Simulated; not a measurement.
# AlIr (Pm-3m): convergence with k mesh

Aim: find how far k mesh must go before the results for AlIr settle, at r2SCAN. This setting moves, with any that are tied to it; all else stays.

All numbers are computed with an electronic-structure code; they aren't measurements. Logs are shortened: lines on timing, memory, paths and dates and some standing lists are left out, and cuts for length are marked.

## 1. The crystal as given

Symmetry: Pm-3m, No. 221, cubic system. Conventional cell: a = 2.995 Å, b = 2.995 Å, c = 2.995 Å, α = 90.00°, β = 90.00°, γ = 90.00°. Ir (site symmetry m-3m) is surrounded by 8 Al at 2.59 Å. Al (site symmetry m-3m) is surrounded by 8 Ir at 2.59 Å.

The cell comes from a database or a generator and needn't be the stable form of this composition.

## 2. With k mesh 3 × 3 × 3

input.yaml

```yaml
crystal:
  lattice:
    - [2.99455485, 0.0, 0.0]
    - [0.0, 2.99455485, 0.0]
    - [0.0, 0.0, 2.99455485]
  atoms:
    - { symbol: Ir, position: [0.5, 0.5, 0.5] }
    - { symbol: Al, position: [0.0, 0.0, 0.0] }
hamiltonian:
  xc: r2scan
  pseudopotentials: { kind: paw }
kpoints:
  mp_grid: { grid: [3, 3, 3] }
scf:
  occupations: { method: fermi_dirac, width: 0.05 }
output:
  forces: true
  stress: true
  eigenvalues: true
```

Potentials or basis: built-in PAW.

On the command line:

```
$ dft run input.yaml --threads 2 --pin off --max-ram 5632MiB --backend cpu --events-out ev --progress --plain --runs-dir out
```

Wall time 0.6 s (2 threads of Arm Neoverse V2, shared host); peak memory 0.31 GiB.

Results:

| Item | Value |
| --- | --- |
| Free energy | -12491.5818 eV |
| Pressure | -2.3 GPa |
| Band gap on the k mesh | 2.23 eV, direct |

## 3. With k mesh 4 × 4 × 4

input.yaml: that of step 2 with these lines changed.

```diff
@@ -12,3 +12,3 @@
 kpoints:
-  mp_grid: { grid: [3, 3, 3] }
+  mp_grid: { grid: [4, 4, 4] }
 scf:
```

Potentials or basis: built-in PAW.

On the command line:

```
$ dft run input.yaml --threads 2 --pin off --max-ram 5632MiB --backend cpu --events-out ev --progress --plain --runs-dir out
```

Wall time 0.75 s (2 threads of Arm Neoverse V2, shared host); peak memory 0.32 GiB.

Results:

- Free energy: -12490.8968 eV
- Pressure: 2.1 GPa
- Band gap on the k mesh: none (metal or under the smearing width)

## 4. With k mesh 5 × 5 × 5

input.yaml: that of step 3 with these lines changed.

```diff
@@ -12,3 +12,3 @@
 kpoints:
-  mp_grid: { grid: [4, 4, 4] }
+  mp_grid: { grid: [5, 5, 5] }
 scf:
```

On the command line:

```
$ dft run input.yaml --threads 2 --pin off --max-ram 5632MiB --backend cpu --events-out ev --progress --plain --runs-dir out
```

Run time: 0.71 s. Hardware: 2 threads of Arm Neoverse V2, shared host; peak memory 0.32 GiB.

What came out:

```yaml
Free_energy: -12491.3038 eV
Pressure: -1.3 GPa
Band_gap_on_the_k_mesh: 1.24 eV, indirect (least direct gap 2.05 eV)
```

## 5. With k mesh 6 × 6 × 6

input.yaml: that of step 4 with these lines changed.

```diff
@@ -12,3 +12,3 @@
 kpoints:
-  mp_grid: { grid: [5, 5, 5] }
+  mp_grid: { grid: [6, 6, 6] }
 scf:
```

On the command line:

```
$ dft run input.yaml --threads 2 --pin off --max-ram 5632MiB --backend cpu --events-out ev --progress --plain --runs-dir out
```

It took 0.87 s on 2 threads of Arm Neoverse V2, shared host; peak memory 0.32 GiB.

What came out:

```yaml
Free_energy: -12491.1560 eV
Pressure: 0.3 GPa
Band_gap_on_the_k_mesh: none (metal or under the smearing width)
```

## 6. With k mesh 8 × 8 × 8

input.yaml: that of step 5 with these lines changed.

```diff
@@ -12,3 +12,3 @@
 kpoints:
-  mp_grid: { grid: [6, 6, 6] }
+  mp_grid: { grid: [8, 8, 8] }
 scf:
```

Potentials or basis: built-in PAW.

On the command line:

```
$ dft run input.yaml --threads 2 --pin off --max-ram 5632MiB --backend cpu --events-out ev --progress --plain --runs-dir out
```

It took 1.1 s on 2 threads of Arm Neoverse V2, shared host; peak memory 0.33 GiB.

The run converged. Its results:

```yaml
Free_energy: -12491.1972 eV
Pressure: -0.4 GPa
Band_gap_on_the_k_mesh: none (metal or under the smearing width)
```

## 7. With k mesh 10 × 10 × 10

input.yaml: that of step 6 with these lines changed.

```diff
@@ -12,3 +12,3 @@
 kpoints:
-  mp_grid: { grid: [8, 8, 8] }
+  mp_grid: { grid: [10, 10, 10] }
 scf:
```

On the command line:

```
$ dft run input.yaml --threads 2 --pin off --max-ram 5632MiB --backend cpu --events-out ev --progress --plain --runs-dir out
```

Wall time 1.5 s (2 threads of Arm Neoverse V2, shared host); peak memory 0.35 GiB.

It converged, with:

```yaml
Free_energy: -12491.2071 eV
Pressure: -0.1 GPa
Band_gap_on_the_k_mesh: none (metal or under the smearing width)
```

## 8. With k mesh 12 × 12 × 12

input.yaml: that of step 7 with these lines changed.

```diff
@@ -12,3 +12,3 @@
 kpoints:
-  mp_grid: { grid: [10, 10, 10] }
+  mp_grid: { grid: [12, 12, 12] }
 scf:
```

On the command line:

```
$ dft run input.yaml --threads 2 --pin off --max-ram 5632MiB --backend cpu --events-out ev --progress --plain --runs-dir out
```

It took 2 s on 2 threads of Arm Neoverse V2, shared host; peak memory 0.37 GiB.

Results (log left out):

* Free energy: -12491.2107 eV
* Pressure: -0.4 GPa
* Band gap on the k mesh: none (metal or under the smearing width)

## 9. With k mesh 14 × 14 × 14

input.yaml: that of step 8 with these lines changed.

```diff
@@ -12,3 +12,3 @@
 kpoints:
-  mp_grid: { grid: [12, 12, 12] }
+  mp_grid: { grid: [14, 14, 14] }
 scf:
```

Potentials or basis: built-in PAW.

On the command line:

```
$ dft run input.yaml --threads 2 --pin off --max-ram 5632MiB --backend cpu --events-out ev --progress --plain --runs-dir out
```

What it wrote:

```text
Warning: RAYON_NUM_THREADS=2 ignored (pool sized by the plan → 2); use --threads N
Engine: dft, aarch64-unknown-linux-gnu
Pseudopotentials: kind: paw
Pseudopotential: Ir, paw, valence charge 17, recommended cutoff 500 eV (meta_gga), Ir.paw
Pseudopotential: Al, paw, valence charge 3, recommended cutoff 500 eV (meta_gga), Al.paw
Functional definition: r2SCAN
  parameter k0 = 0.174
  parameter k1 = 0.065
  parameter a1 = 4.9479
  exchange = r2scan_x(k0 = k0, k1 = k1, a1 = a1)
  correlation = r2scan_c
Crystal: 2 atoms, lattice volume = 26.853 Å³
Basis set: ecut = 500 eV, 691 PW (Γ), exchange–correlation on 96×96×96 points (64 copies of the dense FFT grid, shifted against one another)
Bands: 14, of which v1, the nominal top of the filled ones, is band 10 counted from 1 (9 counted from 0)
Symmetry: 48 space group operations
Space group: Pm-3m (ITA 221), of the structure as read, at distance tolerance 3.0e-5 Å
k-points: 120 of 2744
Non-local potential: Ir, projectors of the file, l = 0: 3, l = 1: 2, l = 2: 2, l = 3: 1
Non-local potential: Al, projectors of the file, l = 0: 2, l = 1: 2, l = 2: 1
PAW form: soft (Blöchl's): semilocal exchange-correlation on the pseudo side does not see the compensation charge
PAW frozen core: Ir, regenerated for the run's functional (the file was generated under x = pbe(κ = 0.804, μ = 0.2195149727645171), c = pbe(β = 0.06672455060314922))
PAW frozen core: Al, regenerated for the run's functional (the file was generated under x = pbe(κ = 0.804, μ = 0.2195149727645171), c = pbe(β = 0.06672455060314922))
PAW one-centre angular grid: Ir, 590 points (default); XC on 160 Gauss nodes
PAW one-centre angular grid: Al, 302 points (default); XC on 160 Gauss nodes
Initial density: superposition of atomic densities (neutral atoms: chi_scale 0, normalization atom), corrected by the library's trained network
Initial wavefunctions: pseudopotential atomic-orbital guess
Functional: x = r2scan, c = r2scan; τ floored in thin density (d = 2e-4 eV/Å³)
SCF iter   1: F=—  HF=-12491.183088 eV  |F-HF|=—  |Δ(HF+E_count)|=         —  Δρ=1.22e-2  dr2=5.15e-2  dr2_τ=6.96e-2  ethr=1.77e-3  ⟨swp⟩=5.4  Hψ=8375  notcnv=0
preconditioner: auto → none  [metal: Δε(μ)=0.053 eV  Ē_g=10.320 eV  σ=0.050 eV  W_gap=0.26  n_scr=6 (ndim 8)  ℏωp=24.8 eV  f_vac=0.000  D(μ)=0.38/eV (n_scr^D=0)  sad-step TF]
SCF iter   2: F=—  HF=-12491.212549 eV  |F-HF|=—  |Δ(HF+E_count)|=   2.95e-2  Δρ=5.47e-3  dr2=7.30e-3  dr2_τ=1.51e-3  ethr=2.58e-4  ⟨swp⟩=2.1  Hψ=3142  notcnv=0  defer=2
SCF iter   3: F=—  HF=-12491.211120 eV  |F-HF|=—  |Δ(HF+E_count)|=   1.43e-3  Δρ=1.37e-3  dr2=2.99e-4  dr2_τ=5.89e-5  ethr=3.65e-5  ⟨swp⟩=2.6  Hψ=2488  notcnv=0  defer=2
SCF iter   4: F=—  HF=-12491.211127 eV  |F-HF|=—  |Δ(HF+E_count)|=   7.01e-6  Δρ=2.85e-4  dr2=2.12e-5  dr2_τ=2.93e-6  ethr=1.50e-6  ⟨swp⟩=2.6  Hψ=2325  notcnv=0  defer=2
SCF iter   5: F=—  HF=-12491.211126 eV  |F-HF|=—  |Δ(HF+E_count)|=   8.72e-7  Δρ=4.31e-5  dr2=2.61e-7  dr2_τ=6.11e-8  ethr=1.06e-7  ⟨swp⟩=2.2  Hψ=2313  notcnv=0  defer=2
SCF iter   6: F=-12491.211126 eV  HF=-12491.211126 eV  |F-HF|=2.91e-10  |Δ(HF+E_count)|=   5.60e-8  Δρ=4.49e-6  dr2=2.64e-9  dr2_τ=6.40e-10  ethr=5.00e-10  ⟨swp⟩=5.1  Hψ=7348  notcnv=0
SCF 1 converged in 6 iterations: F = -12491.211126 eV  dr2 = 2.64e-9
SCF converged after 6 iterations
Free energy (F): -12491.211126 eV
Harris-Foulkes:  -12491.211126 eV  (|F-HF|=2.91e-10)
Internal energy: -12491.207534 eV  (E = F + TS)
E sigma→0 (E₀):  -12491.209330 eV
Entropy (-TS):   -0.003592 eV (-1.796 meV/atom)
Fermi energy:    18.968439 eV
--- Per-component energies (eV) ---
  E_band       = -178.850267
  E_kinetic    = 652.811812
  E_local      = -1633.601641  (includes V_loc(G=0)·N_el)
  E_nonlocal   = 83.000559
  E_hartree    = 654.663081
  E_xc         = -294.835539
  E_vxc        = -369.288945  (∫ρ·V_xc dr)
  E_paw        = -9723.327767  (= ΣΔE_a)
  E_vpaw       = -243.809785  (= ΣTr[D̂ρ^β])
  E_aug_tail   = -0.000017  (compensation charges beyond the density's cutoff)
  E_vtau       = 22.712131  (kinetic-family band-sum trace: ∫τ·v_τ [+ j·A + Jᵃ·Aᵃ] dr)
  E_ewald      = -2229.541019
  E_core_change = -0.377002  (= ΣΔE_core)
  E_smearing   = -0.003592  (= −TS)
  E_closure    = 0.000000  (closes the sum)
  Σ components = -12491.211126   (vs F -12491.211126, Δ=0.00e0)
--- Forces (eV/Å), atoms counted from 1 ---
  atom   1  Ir     0.00000000    -0.00000000    -0.00000000
  atom   2  Al    -0.00000000     0.00000000    -0.00000000
  max |Σ_I F_I| component: 9.81e-29 eV/Å
--- Stress (GPa, compression-positive) ---
       -0.352245       0.000000      -0.000000
       -0.000000      -0.352245       0.000000
        0.000000       0.000000      -0.352245
  P = ⅓ Tr σ = -0.3522 GPa (-3.522 kbar)
--- Band table (eV; the first three rows and the last of 120) ---
  k-point 0: bands = ["-75.9287", "-32.1736", "-32.1736", "-32.1736", "5.9704", "12.7832", "12.7832", "16.9101", "16.9101", "16.9101", "23.4303", "23.4303", "23.4303", "29.1789"]
  k-point 1: bands = ["-75.9284", "-32.1824", "-32.1729", "-32.1729", "6.0796", "12.8200", "12.8251", "16.7701", "16.7701", "16.9240", "22.8941", "23.6500", "23.6500", "28.8864"]
  k-point 2: bands = ["-75.9275", "-32.2067", "-32.1709", "-32.1709", "6.4015", "12.9222", "12.9255", "16.4143", "16.4143", "16.9631", "21.7529", "24.2434", "24.2434", "28.1499"]
  k-point 119: bands = ["-75.9093", "-32.3099", "-32.3099", "-32.3099", "11.6913", "11.6913", "11.6913", "18.7927", "18.7927", "20.4190", "20.9290", "20.9290", "20.9290", "25.9134"]
```

Run time: 2.6 s. Hardware: 2 threads of Arm Neoverse V2, shared host; peak memory 0.39 GiB.

What came out:

| Item | Value |
| --- | --- |
| Free energy | -12491.2111 eV |
| Pressure | -0.4 GPa |
| Band gap on the k mesh | none (metal or under the smearing width) |

## 10. Summary

| k mesh | energy less the tightest run, at zero smearing (meV/atom) | pressure (GPa) | gap on the mesh (eV) | SCF cycles | CPU time (s) | peak memory (GiB) |
| --- | --- | --- | --- | --- | --- | --- |
| 3 × 3 × 3 | -186.26 | -2.30 | 2.228 | 6 | 1 | 0.31 |
| 4 × 4 × 4 | 161.73 | 2.10 | 0.000 | 7 | 1.3 | 0.32 |
| 5 × 5 × 5 | -47.25 | -1.26 | 1.238 | 6 | 1.2 | 0.32 |
| 6 × 6 × 6 | 28.65 | 0.31 | 0.000 | 6 | 1.6 | 0.32 |
| 8 × 8 × 8 | 6.89 | -0.41 | 0.000 | 6 | 2 | 0.33 |
| 10 × 10 × 10 | 2.25 | -0.15 | 0.000 | 6 | 2.8 | 0.35 |
| 12 × 12 × 12 | 0.12 | -0.45 | 0.000 | 6 | 3.8 | 0.37 |
| 14 × 14 × 14 | 0.00 | -0.35 | 0.000 | 6 | 4.9 | 0.39 |

Against the tightest run, the energy stays within 1 meV/atom from 12 × 12 × 12 on; the pressure stays within 0.1 GPa from 12 × 12 × 12 on; the gap on the mesh stays within 0.01 eV from 6 × 6 × 6 on. Meshes of other sizes hit other points, so gaps and Fermi surfaces needn't settle smoothly. The tightest run that finished is the yardstick and may itself not be fully converged.

Caveats: the PAW data sets come from PBE, with cores solved anew for the run's functional, which leaves a small shift of forces and pressure.
